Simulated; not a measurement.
ZrRh, DFT, PBEsol, all-electron PAW with datasets made for the crystal, scalar-relativistic, run on 1 thread of Arm Neoverse V1 on a shared host.

The cell comes from COD entry 1523579, which wasn't checked; take it as a given geometry. The listed cell was then made from it by scaling, straining or moving an atom.

Command: `dft run input.yaml --threads 1 --pin off --max-ram 3072MiB --backend cpu --events-out ev --progress --plain --runs-dir out`

```yaml
crystal:
  lattice:
    - [3.295, -0.03295, -0.03295]
    - [-0.03295, 3.295, -0.03295]
    - [-0.03295, -0.03295, 3.295]
  atoms:
    - { symbol: Zr, position: [0.5, 0.5, 0.5] }
    - { symbol: Rh, position: [0.0, 0.0, 0.0] }
kpoints:
  mp_grid: { grid: [11, 11, 11] }
scf:
  occupations: { method: fermi_dirac, width: 0.05 }
hamiltonian:
  xc: pbesol
  pseudopotentials: { kind: all_electron, datasets: crystal }
output:
  forces: true
  stress: true
  eigenvalues: true
  efg: { contact_densities: true }
```

(1) How large is the problem that the program sets up?

(2) About how long does it take, and how much memory does it use?

(3) And the same cell and mesh by frozen-core PAW, asked for forces, stress, eigenvalues, efg, on the same hardware?

## Answers

(1) 146 irreducible k-points, 353 plane waves at Γ, 21 bands.

(2) 21 s of wall time for 9 SCF iterations, with a peak of 0.61 GiB. Times on shared machines scatter by tens of per cent.

(3) 6.6 s, peak memory 0.42 GiB.
